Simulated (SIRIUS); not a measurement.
# ZrS (Fm-3m) in SIRIUS: equation of state, part 2 of 2

SIRIUS 7.10.0.

## 6. Single point, PBEsol, 18.81 Å³/atom (volume scaled by 1.04)

Contents of sirius.json:

```json
{
  "control": {
    "processing_unit": "cpu",
    "verbosity": 2,
    "num_bands_to_print": 16,
    "print_forces": true,
    "print_stress": true
  },
  "parameters": {
    "electronic_structure_method": "pseudopotential",
    "xc_functionals": ["XC_GGA_X_PBE_SOL", "XC_GGA_C_PBE_SOL"],
    "gk_cutoff": 8.2,
    "pw_cutoff": 16.4,
    "ngridk": [9, 9, 9],
    "shiftk": [0, 0, 0],
    "smearing": "fermi_dirac",
    "smearing_width": 0.0018374661,
    "num_bands": 16,
    "num_mag_dims": 0,
    "num_dft_iter": 100,
    "energy_tol": 1e-08,
    "density_tol": 1e-06
  },
  "iterative_solver": {
    "type": "davidson",
    "min_tolerance": 1e-09,
    "tolerance_scale": [0.1, 0.25]
  },
  "mixer": {
    "type": "anderson",
    "beta": 0.7,
    "max_history": 8
  },
  "settings": {
    "tol_ne": 1e-10,
    "pseudo_grid_cutoff": 6.5
  },
  "unit_cell": {
    "lattice_vectors": [
      [0.0, 5.025808708696, 5.025808708696],
      [5.025808708696, 0.0, 5.025808708696],
      [5.025808708696, 5.025808708696, 0.0]
    ],
    "atom_coordinate_units": "lattice",
    "atom_types": ["Zr", "S"],
    "atom_files": {
      "S": "S.json",
      "Zr": "Zr.json"
    },
    "atoms": {
      "Zr": [
        [0.0, 0.0, 0.0]
      ],
      "S": [
        [0.5, 0.5, 0.5]
      ]
    }
  }
}
```

Potentials or basis: PseudoDojo 0.4.1 PBEsol standard (scalar relativistic).

Run with:

```
upf_to_json S.upf
upf_to_json Zr.upf
OMP_NUM_THREADS=1 sirius.scf --input=sirius.json --output=out.json --task=0
```

Log:

```text
[info] SIRIUS version : 7.10.0
[info] number of MPI ranks           : 1
[info] MPI grid                      : 1 1
[info] maximum number of OMP threads : 1
[fft] FFT context for density and potential
[fft] =====================================
[fft]   comm size                             : 1
[fft]   plane wave cutoff                     : 16.4
[fft]   grid size                             : 40 40 40   total : 64000
[fft]   grid limits                           : -19 20   -19 20   -19 20
[fft]   number of G-vectors within the cutoff : 9454
[fft]   local number of G-vectors             : 9454
[fft]   number of G-shells                    : 537
[fft] FFT context for coarse grid
[fft] =====================================
[fft]   comm size                             : 1
[fft]   plane wave cutoff                     : 16.4
[fft]   grid size                             : 40 40 40   total : 64000
[fft]   grid limits                           : -19 20   -19 20   -19 20
[fft]   number of G-vectors within the cutoff : 9454
[fft]   local number of G-vectors             : 9454
[fft]   number of G-shells                    : 537
[unit cell] lattice vectors
[unit cell]   a1 :       0.0000000000      5.0258087087      5.0258087087
[unit cell]   a2 :       5.0258087087      0.0000000000      5.0258087087
[unit cell]   a3 :       5.0258087087      5.0258087087      0.0000000000
[unit cell] reciprocal lattice vectors
[unit cell]   b1 :      -0.6250919674      0.6250919674      0.6250919674
[unit cell]   b2 :       0.6250919674     -0.6250919674      0.6250919674
[unit cell]   b3 :       0.6250919674      0.6250919674     -0.6250919674
[unit cell] unit cell volume :       253.89132337 [a.u.^3]
[unit cell] 1/sqrt(omega)    :         0.06275901
[unit cell] MT volume        :         0.00000000 ( 0.00%)
[unit cell] IT volume        :       253.89132337 (100.00%)
[unit cell] number of atom types : 2
[unit cell] type id : 0 symbol : Zr mt_radius :  16.030000 num_atoms : 1
[unit cell] type id : 1 symbol :  S mt_radius :  11.450000 num_atoms : 1
[unit cell] total number of atoms : 2
[unit cell] number of symmetry classes : 2
[unit cell] number of PAW atoms : 0
[... 340 lines left out ...]
[find] total charge          : 18.000000
[find] Energy
[find] --------------------------------------------------------------------------------
[find] valence_eval_sum               :      -3.07214567
[find] <rho|V^{XC}>                   :     -11.39061975
[find] <rho|E^{XC}>                   :     -13.16090276
[find] <mag|B^{XC}>                   :       0.00000000
[find] <rho|V^{H}>                    :      16.04348653
[find] one-electron contribution      :      -7.72501245 (Ha),     -15.45002491 (Ry)
[find] hartree contribution           :       8.02174327
[find] xc contribution                :     -13.16090276
[find] ewald contribution             :     -48.85764489
[find] PAW contribution               :       0.00000000
[find] smearing (-TS)                 :      -0.00047387
[find] SCF correction                 :      -0.00001026
[find] Total energy                   :     -61.72182710 (Ha),    -123.44365420 (Ry)
[find] Free energy (E-TS)             :     -61.72230097 (Ha),    -123.44460194 (Ry)
[find] band gap (eV)                  :       0.00000000
[find] Efermi                         :       0.50986504
[ground_state] === stress tensor components [kbar] ===
[ground_state] === stress_kin ===
[ground_state] -14183.688733    0.000000   -0.000000
[ground_state]     0.000000-14183.688733   -0.000000
[ground_state]    -0.000000   -0.000000-14183.688733
[ground_state] === stress_har ===
[ground_state] -3098.541021    0.000000    0.000000
[ground_state]     0.000000-3098.541021   -0.000000
[ground_state]     0.000000   -0.000000-3098.541021
[ground_state] === stress_ewald ===
[ground_state] 18872.134381   -0.000000   -0.000000
[ground_state]    -0.00000018872.134381    0.000000
[ground_state]    -0.000000    0.00000018872.134381
[ground_state] === stress_vloc ===
[ground_state]  5307.809642   -0.000000   -0.000000
[ground_state]    -0.000000 5307.809642    0.000000
[ground_state]    -0.000000    0.000000 5307.809642
[ground_state] === stress_xc ===
[ground_state] -2009.146995    0.000000    0.000000
[ground_state]     0.000000-2009.146995   -0.000000
[ground_state]     0.000000   -0.000000-2009.146995
[ground_state] === stress_core ===
[ground_state]  5997.340665   -0.000000   -0.000000
[ground_state]    -0.000000 5997.340665    0.000000
[ground_state]    -0.000000    0.000000 5997.340665
[ground_state] === stress_nonloc ===
[ground_state] -10779.830113    0.000000    0.000000
[ground_state]     0.000000-10779.830113   -0.000000
[ground_state]     0.000000   -0.000000-10779.830113
[ground_state] === stress_us_nl ===
[ground_state] -10779.830113    0.000000    0.000000
[ground_state]     0.000000-10779.830113   -0.000000
[ground_state]     0.000000   -0.000000-10779.830113
[ground_state] === stress_total ===
[ground_state]   106.077825   -0.000000   -0.000000
[ground_state]    -0.000000  106.077825    0.000000
[ground_state]    -0.000000    0.000000  106.077825
[ground_state] ==== total Forces in Ha/bohr =====
[ground_state] atom:    0, force:       0.0000000      0.0000000      0.0000000
[ground_state] atom:    1, force:       0.0000000      0.0000000      0.0000000
[ground_state] ==== ultrasoft contribution from Qij =====
[ground_state] atom:    0, force:       0.0000000      0.0000000      0.0000000
[ground_state] atom:    1, force:       0.0000000      0.0000000      0.0000000
[ground_state] ==== non-local contribution from Beta-projector =====
[ground_state] atom:    0, force:       0.0000000      0.0000000      0.0000000
[ground_state] atom:    1, force:       0.0000000      0.0000000      0.0000000
[ground_state] ==== contribution from local potential =====
[ground_state] atom:    0, force:       0.0000000      0.0000000      0.0000000
[ground_state] atom:    1, force:       0.0000000      0.0000000      0.0000000
[ground_state] ==== contribution from core density =====
[ground_state] atom:    0, force:       0.0000000      0.0000000      0.0000000
[ground_state] atom:    1, force:       0.0000000      0.0000000      0.0000000
[ground_state] ==== Ewald forces from ions =====
[ground_state] atom:    0, force:       0.0000000      0.0000000      0.0000000
[ground_state] atom:    1, force:       0.0000000      0.0000000      0.0000000
[~DFT_ground_state] local op. applied: 15095
[~DFT_ground_state] evp. work count: 3797.55
[~DFT_ground_state] number of iterative solver steps: 1451
```

What came out:

- Free energy: -1679.5494 eV
- Pressure: -10.6 GPa
- Band gap on the k mesh: none (metal or under the smearing width)

## 7. Single point, PBEsol, 19.17 Å³/atom (volume scaled by 1.06)

Changes to sirius.json since step 6:

```diff
@@ -39,5 +39,5 @@
     "lattice_vectors": [
-      [0.0, 5.025808708696, 5.025808708696],
-      [5.025808708696, 0.0, 5.025808708696],
-      [5.025808708696, 5.025808708696, 0.0]
+      [0.0, 5.057821092357, 5.057821092357],
+      [5.057821092357, 0.0, 5.057821092357],
+      [5.057821092357, 5.057821092357, 0.0]
     ],
```

Run with:

```
upf_to_json S.upf
upf_to_json Zr.upf
OMP_NUM_THREADS=1 sirius.scf --input=sirius.json --output=out.json --task=0
```

The run converged. Its results:

```yaml
Free_energy: -1679.4974 eV
Pressure: -12.4 GPa
Band_gap_on_the_k_mesh: none (metal or under the smearing width)
```

## 8. Equation of state, PBEsol

No new run: the results of the series are fitted here.

What came out:

```
Equilibrium volume                      : 17.24 Å³/atom
Bulk modulus                            : 148 GPa
Pressure derivative of the bulk modulus : 4.5
```

Energy against volume, from the lowest point:
| volume (Å³/atom) | energy (meV/atom) |
| --- | --- |
| 17.003 | 1.21 |
| 17.364 | 0.00 |
| 17.726 | 5.54 |
| 18.088 | 17.11 |
| 18.450 | 34.05 |
| 18.811 | 55.78 |
| 19.173 | 81.75 |
